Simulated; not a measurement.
## Is this Al₃Cu structure stable?

It was relaxed at this level from a Materials Project cell.

Method: DFT PBE, scalar-relativistic, plane waves, PAW. Settings of the last relaxation (4-atom cell): 420 eV, 16×16×6 k points, Gaussian smearing of 0.10 eV, no spin polarisation.

```cif
data_structure
_symmetry_space_group_name_H-M 'P4/mmm'
_symmetry_Int_Tables_number 123
_cell_length_a 2.8030
_cell_length_b 2.8030
_cell_length_c 7.6759
_cell_angle_alpha 90.000
_cell_angle_beta 90.000
_cell_angle_gamma 90.000
_cell_volume 60.31
loop_
_atom_site_label
_atom_site_type_symbol
_atom_site_symmetry_multiplicity
_atom_site_Wyckoff_symbol
_atom_site_fract_x
_atom_site_fract_y
_atom_site_fract_z
_atom_site_occupancy
Al1 Al 1 b 0.00000 0.00000 0.50000 1
Al2 Al 2 h 0.50000 0.50000 0.22278 1
Cu1 Cu 1 a 0.00000 0.00000 0.00000 1
```

The zero of energy is the elements' standard structures at the same level; no fitted shifts are applied.

Question: These tests were run: energy against the elements; phonons at Γ. What do they show?

Answer:

```tsv
test	result
energy against the elements	−0.09 eV/atom
phonons at Γ	lowest optical mode 91 cm⁻¹
```

It fails none of these tests. Competing phases weren't compared here. Phonons away from Γ weren't computed.

The run for the phonons used a 16×16×6 k mesh and Fermi–Dirac smearing of 0.15 eV.

Wall time of the runs, where recorded: PBE single point (4 atoms), 1.4 s; PBE cell relaxation (4 atoms), 49 s; PBE phonon run, 3.7 min. They ran on one thread of Arm Neoverse V2. The times give a sense of scale, and aren't a controlled comparison. The hosts were shared with other jobs. The program was a development build.
